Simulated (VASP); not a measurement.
The system is HfB.

```
CELL_PARAMETERS angstrom
0.00000 2.31000 2.31000
2.31000 0.00000 2.31000
2.31000 2.31000 0.00000
ATOMIC_POSITIONS crystal
Hf 0.49304 0.44162 0.57680
B 0.00696 0.05838 0.92320
```

The cell isn't the ideal one: atom 2 moved 0.45 Å.

* Program: VASP 6.6.1
* Task: relaxation of the atoms
* Functional: PBEsol
* Potentials or basis: VASP PAW PBE potentials, release 64 (Hf_pv, B)
* Cutoff: 520 eV
* k mesh: 10 × 10 × 10
* Occupations: gaussian, width 0.05 eV
* Spin: no spin polarisation

At the start: pressure 38.9 GPa; volume 12.33 Å³/atom.

Task: Where does the relaxation end?

Result: Over 6 steps the energy falls by 613.2 meV/atom; space group Fm-3m (No. 225, to 0.05 Å).

Step by step:
```
step  energy change (eV)  largest force (eV/Å)  pressure (GPa)
   1              0.0000                5.6442           38.87
   2             -1.1706                1.1208           24.95
   3             -1.2200                0.3665           24.22
   4             -1.2264                0.0237           24.13
   5             -1.2264                0.0230           24.13
   6             -1.2264                0.0004           24.13
```

Final structure:
```
Hf B
1.0
     0.00000    2.31000    2.31000
     2.31000    0.00000    2.31000
     2.31000    2.31000    0.00000
Hf B
1 1
Direct
  0.50000 0.50001 0.49999
  0.00000 0.99999 0.00001
```

Caveat: the PAW data sets were made with another functional, which shifts forces and pressure a little.

Cost: the PBEsol relaxation behind this (2 atoms in its input) took 2.3 min on one MPI rank of Intel Xeon Platinum 8488C (Sapphire Rapids). Command: `mpirun -np 1 vasp_std > vasp.out`. The host was shared, so the time is rough.
